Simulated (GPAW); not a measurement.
Crystal: PtS2.

```
CELL_PARAMETERS angstrom
3.54320 0.00000 0.00000
-1.77160 3.06850 0.00000
0.00000 0.00000 5.03880
ATOMIC_POSITIONS crystal
Pt 0.00000 0.00000 0.00000
S 0.66667 0.33333 0.77300
S 0.33333 0.66667 0.22700
```

```yaml
Program: GPAW 26.7.0
Task: relaxation of cell and atoms
Functional: RPBE
Dispersion: D3(BJ)
Potentials_or_basis: the program's PAW data sets (release 1.2.1) made for this functional
Cutoff: 600 eV
Basis: pw
k_mesh: 6 × 6 × 4
Occupations: fermi-dirac, width 0.05 eV
Spin: no spin polarisation
```

At the start: pressure -2.4 GPa; volume 18.26 Å³/atom.

Where does the relaxation end?

Over 12 steps the energy falls by 219.6 meV/atom and the volume is 14.11 Å³/atom (-22.7 %); space group P-3m1 (No. 164, to 0.05 Å).

The path:
| step | energy change (eV) | largest force (eV/Å) | pressure (GPa) | volume (Å³) |
| --- | --- | --- | --- | --- |
| 1 | 0.0000 | 0.9612 | -2.44 | 54.78 |
| 2 | -0.0295 | 0.8326 | -3.06 | 54.57 |
| 3 | -0.2060 | 0.3265 | -7.47 | 51.38 |
| 4 | -0.2367 | 0.3226 | -6.35 | 50.27 |
| 5 | -0.2980 | 0.0648 | 0.83 | 46.67 |
| 6 | -0.3136 | 0.1880 | 1.64 | 46.49 |
| 7 | -0.4431 | 0.8883 | 6.03 | 44.56 |
| 8 | -0.5490 | 1.2078 | 8.02 | 42.63 |
| 9 | -0.5970 | 0.8074 | 9.23 | 40.87 |
| 10 | -0.6320 | 0.5798 | 1.13 | 42.74 |
| 11 | -0.6507 | 0.3393 | 0.92 | 42.54 |
| 12 | -0.6589 | 0.0279 | 0.00 | 42.32 |

Final structure:
```xyz
3
Lattice="3.4725 0.0000 0.0000 -1.7363 3.0073 0.0000 0.0000 0.0000 4.0526" Properties=species:S:1:pos:R:3 pbc="T T T"
Pt    0.0000    0.0000    0.0000
S     1.7363    1.0024    2.8428
S     0.0000    2.0049    1.2098
```

Caveat: the real-space grid changes only in steps as the cell moves; the volume moved by over 15 % at a fixed basis, so the end points are rough; the volume moved by -23 % from the deposited cell, more than functionals usually miss; pairwise dispersion overbinds metals, which lowers pressure and volume.

Cost: the RPBE+D3(BJ) cell relaxation behind this (3 atoms in its input) took 2.7 min of wall time on one thread of Arm Neoverse V2. The host was shared with other jobs, which can slow a run.
